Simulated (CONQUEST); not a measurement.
CsSnBr3:

```
CELL_PARAMETERS angstrom
5.83901 0.00000 0.00000
0.00000 5.83901 0.00000
0.00000 0.00000 5.83901
ATOMIC_POSITIONS crystal
Cs 0.00000 0.00000 0.00000
Sn 0.50000 0.50000 0.50000
Br 0.50000 0.50000 0.00000
Br 0.00000 0.50000 0.50000
Br 0.50000 0.00000 0.50000
```

The cell is a database's computed one.

| Quantity | Value |
| --- | --- |
| Program | CONQUEST 1.3 |
| Task | single point |
| Functional | PBE |
| Potentials or basis | PseudoDojo NC PBE, DZP, grid cutoff 120 Ha |
| k mesh | 5 × 5 × 5 |
| Occupations | fermi-dirac, width 0.05 eV |
| Spin | no spin polarisation |

On this cell: pressure 0.7 GPa; largest force zero by symmetry; band gap on the k mesh 1.92 eV, direct.

The same run follows on a disturbed copy (atoms moved at random, drawn with an rms of 0.05 Å):

```
Cs Sn Br
1.0
     5.83901    0.00000    0.00000
     0.00000    5.83901    0.00000
     0.00000    0.00000    5.83901
Cs Sn Br
1 1 3
Cartesian
  5.8202 5.8281 0.0329
  2.8986 2.8643 2.9900
  2.9498 2.9590 5.8304
  5.8371 2.9329 2.9307
  2.9648 0.0236 2.9812
```

Question: What changes?

Answer: The energy moves by +1.9 meV/atom; pressure 0.7 GPa; largest force 0.149 eV/Å; band gap on the k mesh 1.89 eV, direct.

Forces on the atoms (eV/Å):
```
Cs   0.000 -0.004  0.000
Sn   0.039  0.109 -0.094
Br  -0.013 -0.012  0.117
Br  -0.004 -0.003  0.001
Br  -0.016 -0.092 -0.012
```

The forces don't sum to zero, so they hold noise of the program's grid.

Caveats: spin-orbit coupling is left out, which moves the levels of the heavy elements; an odd mesh through Γ misses points on the zone boundary, where band edges often lie; the basis of atomic orbitals isn't converged, which shifts pressures, moduli and gaps.

Time and hardware: of two timed runs behind this (PBE single point), the shorter needed 76 s of wall time and the longer 82 s, on one thread of Intel Xeon Platinum 8488C (Sapphire Rapids). Launch command: `OMP_NUM_THREADS=1 Conquest`. The hosts were shared with other jobs, which can slow a run.
